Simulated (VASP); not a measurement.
Crystal: MnCuO2 (Crednerite).

```
CELL_PARAMETERS angstrom
2.76500 -1.44200 0.00000
2.76500 1.44200 0.00000
-1.48671 0.00000 5.70755
ATOMIC_POSITIONS crystal
Cu 0.50000 0.50000 0.50000
Mn 0.00000 0.00000 0.00000
O 0.58400 0.58400 0.85700
O 0.41600 0.41600 0.14300
```

| Property | Result |
| --- | --- |
| Program | VASP 6.6.1 |
| Task | relaxation of cell and atoms |
| Functional | PBE |
| Potentials or basis | VASP PAW PBE potentials, release 64 (Cu, Mn, O) |
| Cutoff | 580 eV |
| k mesh | 7 × 7 × 4 |
| Occupations | fermi-dirac, width 0.05 eV |
| Spin | collinear spin, ferromagnetic start |
| Starting moments | [0.6, 4.0, 0.0, 0.0] μB |

At the start: pressure 23.2 GPa; volume 11.38 Å³/atom.

Task: How do energy, volume and symmetry change on relaxing?

Result: Over 32 steps the energy falls by 383.5 meV/atom and the volume is 11.92 Å³/atom (+4.7 %); space group C2/m (No. 12, to 0.05 Å); moment 4.00 μB per cell.

The path:
```csv
step,energy change (eV),largest force (eV/Å),pressure (GPa),volume (Å³)
1,0.0000,6.5213,23.20,45.51
2,-0.6594,1.3580,-16.11,57.01
3,-1.3524,0.7827,-9.10,51.00
4,-1.3565,0.9251,-8.36,50.75
5,-1.3572,1.0450,-7.74,50.54
6,-1.4878,0.3175,1.94,47.24
7,-1.4995,0.0761,-0.58,47.92
8,-1.4995,0.0500,-0.35,47.86
9,-1.5146,0.1030,0.31,47.53
10,-1.5226,0.1861,1.43,47.06
11,-1.5276,0.0492,-0.68,47.64
12,-1.5277,0.0401,-0.48,47.56
13,-1.5305,0.0880,0.29,47.53
14,-1.5307,0.1129,0.27,47.52
15,-1.5318,0.0642,0.15,47.66
16,-1.5318,0.0640,0.19,47.66
17,-1.5323,0.0452,-0.19,47.81
18,-1.5323,0.0350,-0.47,47.91
19,-1.5326,0.0353,-0.50,47.90
20,-1.5331,0.0427,-0.20,47.89
21,-1.5329,0.0681,0.08,47.85
22,-1.5332,0.0444,-0.15,47.87
23,-1.5335,0.0228,-0.03,47.82
24,-1.5336,0.0414,0.07,47.78
25,-1.5338,0.0259,-0.04,47.78
26,-1.5338,0.0144,-0.16,47.78
27,-1.5339,0.0095,-0.04,47.71
28,-1.5339,0.0201,0.06,47.67
29,-1.5340,0.0089,0.10,47.64
30,-1.5340,0.0080,0.11,47.64
31,-1.5340,0.0032,-0.09,47.69
32,-1.5340,0.0025,0.03,47.66
```

Final structure:
```cif
data_structure
_symmetry_space_group_name_H-M 'P 1'
_symmetry_Int_Tables_number 1
_cell_length_a 3.1954
_cell_length_b 3.1954
_cell_length_c 5.9148
_cell_angle_alpha 102.170
_cell_angle_beta 102.170
_cell_angle_gamma 54.323
_cell_volume 47.66
loop_
_atom_site_label
_atom_site_type_symbol
_atom_site_fract_x
_atom_site_fract_y
_atom_site_fract_z
_atom_site_occupancy
Cu1 Cu 0.50000 0.50000 0.50000 1
Mn1 Mn 0.00000 0.00000 0.00000 1
O1 O 0.59383 0.59383 0.82070 1
O2 O 0.40617 0.40617 0.17930 1
```

Caveat: only a ferromagnetic start was run, and an antiferromagnetic order may lie lower in energy.

The PBE cell relaxation behind this (4 atoms in its input) needed 22 min of wall time on one MPI rank of Intel Xeon Platinum 8488C (Sapphire Rapids). Command: `mpirun -np 1 vasp_std > vasp.out`. The host was shared with other jobs, which can slow a run.
